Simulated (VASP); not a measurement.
Here is a VASP 6.6.1 calculation.

The input INCAR:

```
SYSTEM = La8H15
PREC     = Accurate       ! precision mode
ENCUT    = 520            ! plane-wave cutoff, eV
EDIFF    = 1E-7           ! SCF threshold, eV
ISMEAR   = -1             ! smearing method
SIGMA    = 0.05           ! smearing width, eV
LREAL    = Auto         
LASPH    = .TRUE.         ! aspherical terms in the spheres
NELM     = 80             ! most SCF steps
ALGO     = Fast           ! electronic algorithm
ISIF     = 2              ! what is computed and relaxed
LWAVE    = .FALSE.        ! write WAVECAR
LCHARG   = .FALSE.        ! write CHGCAR
GGA      = PE             ! functional
IVDW     = 12             ! dispersion correction
NBANDS   = 68             ! bands
```

KPOINTS

```
regular mesh
0
G
  2 2 2
  0 0 0
```

Contents of POSCAR:

```
La8H15
1.0
    0.0000000000      5.7024600000      5.7024600000
    5.7024600000      0.0000000000      5.7024600000
    5.7024600000      5.7024600000      0.0000000000
La H
8 15
Direct
   -0.0101009038      0.0301273485     -0.0186235414
   -0.0036913893      0.0018676150      0.5015116283
    0.0035072583      0.5002402472      0.0015431936
   -0.0037878389      0.4825812018      0.5210558250
    0.5180571192     -0.0105743837     -0.0062429197
    0.5039754773      0.0044016091      0.5069566468
    0.4880963654      0.5109461531      0.0067953129
    0.4770309656      0.5176800889      0.5020727896
    0.0786678030      0.1465157143      0.1383613388
    0.3757062741      0.3737071369      0.3456490708
    0.0866292793      0.1343104555      0.6261683554
    0.1335739313      0.5950940471      0.1637012798
    0.3612476019      0.9008743595      0.4017915075
    0.1233941141      0.6427313826      0.6236694339
    0.3857984098      0.9046095895      0.8498612879
    0.6463263223      0.1848938879      0.0465676217
    0.8981036255      0.3423434798      0.3620367350
    0.5760847073      0.2057357702      0.6521571392
    0.8506416529      0.4194943936      0.8872574292
    0.6210740628      0.6423455842      0.1245690456
    0.8884674334      0.8942368732      0.3666750841
    0.6411005075      0.6337703377      0.5588377648
    0.8459945357      0.8768934811      0.8562006573
```

Potentials or basis: VASP PAW PBE potentials, release 64 (La, H).

Run with:

```console
$ cat potpaw_PBE.64/La/POTCAR potpaw_PBE.64/H/POTCAR > POTCAR
$ mpirun -np 1 vasp_std > vasp.out
```

Problem. What does it give for the pressure?

Solution. -1.8 GPa.

Problem. What does it give for the band gap on the k mesh?

Solution. None (metal or under the smearing width).

Forces in eV/Å, atoms in the order of the input:
```
La  -0.037  0.946 -0.332
La  -0.066 -0.077  0.122
La   0.667 -0.259 -0.098
La   0.048 -0.939  0.839
La   1.252 -0.660 -0.284
La  -0.247 -0.519  0.201
La   0.246 -0.345  0.882
La  -0.290 -0.658  0.970
H   -0.395  0.192  0.175
H    0.488  0.476 -0.258
H    0.041  0.477  0.329
H   -0.022 -0.585  0.126
H   -0.472 -0.258 -0.030
H   -0.180  0.024 -0.411
H    0.135  0.219 -0.453
H   -0.229  0.343 -0.813
H    0.742 -0.271  0.322
H   -1.256  0.841 -0.798
H   -0.550  0.023 -0.249
H   -0.214  0.216 -0.287
H   -0.170 -0.350 -0.527
H    0.624  0.459  0.136
H   -0.117  0.707  0.438
```

Caveat: the k mesh is coarse (spacing up to 0.48 Å⁻¹), so the values aren't converged. Spin-orbit coupling is left out, which matters for the levels of La.

Run time: the PBE+D3(BJ) single point behind this (23 atoms in its input) took 24 min of wall time on one MPI rank of Intel Xeon 6975P-C (Granite Rapids). The host was shared with other jobs, which can slow a run.
